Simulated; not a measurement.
**TaIn2S2: projected density of states with PBEsol**

The system is TaIn2S2, a slab with vacuum.

```xyz
5
Lattice="3.3158 0.0000 0.0000 -1.6579 2.8715 0.0000 0.0000 0.0000 23.8304" Properties=species:S:1:pos:R:3 pbc="T T T"
In    1.6579    0.9572    7.5000
S     1.6579    0.9572   10.3620
Ta    0.0000    0.0000   11.9152
S     1.6579    0.9572   13.4684
In    1.6579    0.9572   16.3304
```

The cell isn't the ideal one: the (0 0 1) slab of TaInS2, cut from the database cell, not relaxed.

- Program: an electronic-structure code
- Task: projected density of states
- Functional: PBEsol
- Potentials or basis: built-in PAW
- Cutoff: 420 eV (not typed: the program's choice for these potentials)
- k mesh: 9 × 9 × 1
- Occupations: fermi-dirac, width 0.05 eV
- Spin: no spin polarisation
- Boundary along the surface normal: dipole_correction
- Miller: [0, 0, 1]
- Bulk formula: TaInS2

```yaml
Largest_force: 0.372 eV/Å
Band_gap_on_the_k_mesh: none (metal or under the smearing width)
Density_of_states_at_the_Fermi_level: 1.08 states/eV per cell
Work_function_of_the_upper_face: 3.57 eV
Work_function_of_the_lower_face: 3.57 eV
Dipole_across_the_slab: 0.000 e·Å
```

Forces in eV/Å, atoms in the order of the input:
```
In   0.000  0.000  0.372
S    0.000  0.000 -0.210
Ta   0.000  0.000  0.000
S    0.000  0.000  0.210
In   0.000  0.000 -0.372
```

Levels at points of the mesh, in eV from the Fermi level:
```csv
k point,band 23,band 24,band 25,band 26,band 27,band 28
"(0.00, 0.00, 0.00)",-1.90,-1.90,-0.87,0.94,1.49,2.74
```

States per cell in windows of 0.5 eV (zero at the Fermi level; states under -8 eV left out):
| from (eV) | total | S 3p | In 5p | Ta 5d | In 5s | Ta 6s | S 3s |
| --- | --- | --- | --- | --- | --- | --- | --- |
| -8.0 | 0.15 | 0.04 | 0.02 | 0.01 | 0.08 | 0.00 | 0.00 |
| -7.5 | 0.36 | 0.07 | 0.06 | 0.01 | 0.20 | 0.01 | 0.00 |
| -7.0 | 0.46 | 0.10 | 0.11 | 0.02 | 0.22 | 0.01 | 0.01 |
| -6.5 | 1.12 | 0.51 | 0.15 | 0.15 | 0.21 | 0.06 | 0.02 |
| -6.0 | 0.96 | 0.43 | 0.13 | 0.14 | 0.18 | 0.05 | 0.02 |
| -5.5 | 2.78 | 1.55 | 0.23 | 0.45 | 0.35 | 0.09 | 0.07 |
| -5.0 | 0.49 | 0.25 | 0.04 | 0.09 | 0.06 | 0.01 | 0.02 |
| -4.5 | 1.67 | 0.84 | 0.17 | 0.24 | 0.32 | 0.03 | 0.04 |
| -4.0 | 1.20 | 0.64 | 0.13 | 0.19 | 0.17 | 0.01 | 0.02 |
| -3.5 | 2.21 | 1.32 | 0.19 | 0.44 | 0.21 | 0.00 | 0.02 |
| -3.0 | 1.27 | 0.69 | 0.10 | 0.29 | 0.15 | 0.00 | 0.01 |
| -2.5 | 2.60 | 1.71 | 0.33 | 0.29 | 0.19 | 0.00 | 0.02 |
| -2.0 | 0.67 | 0.25 | 0.16 | 0.07 | 0.17 | 0.00 | 0.01 |
| -1.5 | 0.42 | 0.04 | 0.22 | 0.05 | 0.09 | 0.00 | 0.00 |
| -1.0 | 1.42 | 0.16 | 0.36 | 0.74 | 0.09 | 0.02 | 0.01 |
| -0.5 | 1.10 | 0.10 | 0.40 | 0.44 | 0.11 | 0.01 | 0.00 |
| 0.0 | 0.56 | 0.04 | 0.23 | 0.15 | 0.12 | 0.00 | 0.00 |
| 0.5 | 0.81 | 0.05 | 0.46 | 0.12 | 0.12 | 0.00 | 0.03 |
| 1.0 | 1.39 | 0.13 | 0.82 | 0.18 | 0.12 | 0.01 | 0.07 |
| 1.5 | 0.75 | 0.03 | 0.49 | 0.09 | 0.06 | 0.00 | 0.04 |
| 2.0 | 0.96 | 0.05 | 0.46 | 0.29 | 0.07 | 0.01 | 0.02 |
| 2.5 | 2.40 | 0.41 | 0.70 | 0.95 | 0.09 | 0.02 | 0.06 |
| 3.0 | 2.70 | 0.35 | 0.72 | 1.16 | 0.11 | 0.03 | 0.07 |
| 3.5 | 2.80 | 0.44 | 0.71 | 1.02 | 0.07 | 0.04 | 0.05 |
| 4.0 | 2.42 | 0.38 | 0.61 | 0.62 | 0.06 | 0.04 | 0.04 |
| 4.5 | 1.60 | 0.18 | 0.41 | 0.25 | 0.06 | 0.09 | 0.02 |
| 5.0 | 2.18 | 0.21 | 0.40 | 0.28 | 0.05 | 0.13 | 0.04 |
| 5.5 | 1.92 | 0.13 | 0.51 | 0.14 | 0.05 | 0.11 | 0.03 |
| 6.0 | 1.76 | 0.07 | 0.43 | 0.07 | 0.03 | 0.06 | 0.01 |
| 6.5 | 2.12 | 0.08 | 0.41 | 0.06 | 0.02 | 0.12 | 0.03 |
| 7.0 | 0.62 | 0.01 | 0.15 | 0.01 | 0.02 | 0.01 | 0.00 |
| 7.5 | 0.12 | 0.00 | 0.03 | 0.00 | 0.01 | 0.00 | 0.00 |

Run time: 7 s on 4 threads of Arm Neoverse V2 (shared host), peak memory 0.59 GiB.

Caveat: the PAW data sets come from PBE, with cores solved anew for the run's functional, which leaves a small shift of forces and pressure; the density of states is complete only up to the lowest level of the last band computed. The run has no spin-orbit coupling, so splittings on Ta are missing.
